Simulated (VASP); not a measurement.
Crystal: SnPd3 (Atokite).

```
CELL_PARAMETERS angstrom
3.96700 0.00000 0.00000
0.00000 3.96700 0.00000
0.00000 0.00000 3.96700
ATOMIC_POSITIONS crystal
Sn 0.00000 0.00000 0.00000
Pd 0.50000 0.00000 0.50000
Pd 0.00000 0.50000 0.50000
Pd 0.50000 0.50000 0.00000
```

```yaml
Program: VASP 6.6.1
Task: single point
Functional: PBE
Potentials_or_basis: VASP PAW PBE potentials, release 64 (Sn_d, Pd)
Cutoff: 520 eV
k_mesh: 7 × 7 × 7
Occupations: fermi-dirac, width 0.05 eV
Spin: no spin polarisation
```

On this cell: pressure 9.4 GPa; largest force zero by symmetry; band gap on the k mesh none (metal or under the smearing width).

The same run follows on a disturbed copy (atoms moved at random, drawn with an rms of 0.05 Å):

```
Sn Pd
1.0
     3.96700    0.00000    0.00000
     0.00000    3.96700    0.00000
     0.00000    0.00000    3.96700
Sn Pd
1 3
Direct
  0.98732 0.00749 0.00765
  0.50139 0.00064 0.50795
  0.99327 0.49226 0.50373
  0.49715 0.50984 0.00685
```

Problem. What changes?

Solution. The energy (extrapolated to zero smearing) moves by +5.8 meV/atom; pressure 9.6 GPa; largest force 0.458 eV/Å; band gap on the k mesh none (metal or under the smearing width).

Forces in eV/Å, atoms in the order of the input:
```
Sn   0.327 -0.158 -0.052
Pd  -0.369 -0.018 -0.010
Pd   0.290  0.337  0.109
Pd  -0.248 -0.161 -0.047
```

Stress tensor (GPa, compression positive):
```
9.56 0.16 0.01
0.16 9.63 0.02
0.01 0.02 9.69
```

Of two timed runs behind this (PBE single point; inputs of 4 atoms), the shorter took 30 s of wall time and the longer 3.7 min, on one MPI rank of Intel Xeon Platinum 8488C (Sapphire Rapids). Launch command: `mpirun -np 1 vasp_std > vasp.out`. The hosts were shared, so the times are rough.
